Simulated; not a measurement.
## Bands of BiIO

```
CELL_PARAMETERS angstrom
3.98500 0.00000 0.00000
0.00000 3.98500 0.00000
0.00000 0.00000 9.12900
ATOMIC_POSITIONS crystal
Bi 0.00000 0.50000 0.13200
Bi 0.50000 0.00000 0.86800
I 0.00000 0.50000 0.66800
I 0.50000 0.00000 0.33200
O 0.00000 0.00000 0.00000
O 0.50000 0.50000 0.00000
```

Atoms are numbered in the order listed.

The cell is COD entry 9009164, as deposited and not checked against the literature; nothing was relaxed.

Spin–orbit coupling is left out, though it moves levels of the heavy atoms by tenths of an eV or more.

All numbers below come from DFT, PBE, all-electron LAPW, scalar-relativistic.

The runs use a Γ-centred 5×5×3 k mesh, Fermi–Dirac smearing of 0.03 eV, basis error target 1 meV/atom, no spin polarisation.

Points in fractions of the reciprocal vectors of this cell: Γ (0, 0, 0), X (0, 0.5, 0), M (0.5, 0.5, 0), Z (0, 0, 0.5), R (0, 0.5, 0.5), A (0.5, 0.5, 0.5). The path joins them by straight lines in the order Γ–X–M–Γ–Z–R–A–Z–X; legs that retrace an earlier one aren't tabulated. Energies are in eV from the top of the valence band.

Task: Metal or insulator at this level of theory?

Result: An insulator or semiconductor: gap 1.56 eV, indirect from the line Z (0, 0, 0.5)–R (0, 0.5, 0.5) to the line Γ–Z (0, 0, 0.5).

Task: Tabulate bands 78 to 83, counted from the lowest band of the run, along the path.

Result: 
```csv
k (1/Å),point,band 78,band 79,band 80,band 81,band 82,band 83
0.00,Γ,-0.62,-0.57,-0.57,1.58,2.72,4.29
0.20,,-0.56,-0.54,-0.50,2.22,3.00,3.94
0.39,,-0.41,-0.38,-0.30,3.18,3.50,3.68
0.59,,-0.44,-0.17,-0.10,3.60,4.04,4.10
0.79,X,-0.56,-0.04,-0.04,4.01,4.01,4.20
0.99,,-0.82,-0.49,-0.49,3.62,3.62,4.37
1.18,,-1.25,-1.09,-1.09,3.12,3.12,4.28
1.38,,-1.54,-0.98,-0.98,2.63,2.63,4.11
1.58,M,-1.61,-0.87,-0.87,2.37,2.37,4.10
1.86,,-1.43,-1.42,-0.74,2.67,2.90,3.82
2.13,,-0.72,-0.47,-0.45,2.56,3.66,3.97
2.41,,-0.72,-0.36,-0.33,2.61,3.25,3.56
2.69,Γ,-0.62,-0.57,-0.57,1.58,2.72,4.29
2.78,,-0.71,-0.47,-0.47,1.57,2.65,4.25
2.86,,-0.58,-0.36,-0.36,1.56,2.46,4.17
2.95,,-0.38,-0.28,-0.28,1.56,2.24,4.08
3.04,Z,-0.30,-0.25,-0.25,1.57,2.14,4.05
3.23,,-0.59,-0.36,-0.21,2.11,2.70,4.06
3.43,,-0.57,-0.56,-0.10,3.08,3.62,4.08
3.63,,-0.38,-0.27,0.00,3.75,4.02,4.09
3.82,R,-0.55,-0.04,-0.04,3.88,3.88,4.23
4.02,,-0.72,-0.35,-0.35,3.33,3.33,4.38
4.22,,-1.28,-0.68,-0.68,2.85,2.85,4.65
4.42,,-1.74,-0.89,-0.89,2.86,2.86,4.44
4.61,A,-1.68,-1.01,-1.01,3.02,3.02,4.24
4.89,,-1.75,-0.83,-0.73,2.35,3.51,3.97
5.17,,-1.16,-0.57,-0.43,2.55,3.57,4.45
5.45,,-0.65,-0.43,-0.42,2.51,3.12,4.00
5.73,Z,-0.30,-0.25,-0.25,1.57,2.14,4.05
5.94,,-0.67,-0.33,-0.23,2.13,2.73,4.09
6.16,,-0.51,-0.44,-0.17,3.11,3.57,3.92
6.37,,-0.43,-0.20,-0.08,3.61,4.05,4.10
6.59,X,-0.56,-0.04,-0.04,4.01,4.01,4.20
```

The run behind this (6 atoms in its input) took 58 s of wall time on 2 threads (processor not recorded). The program was a development build.
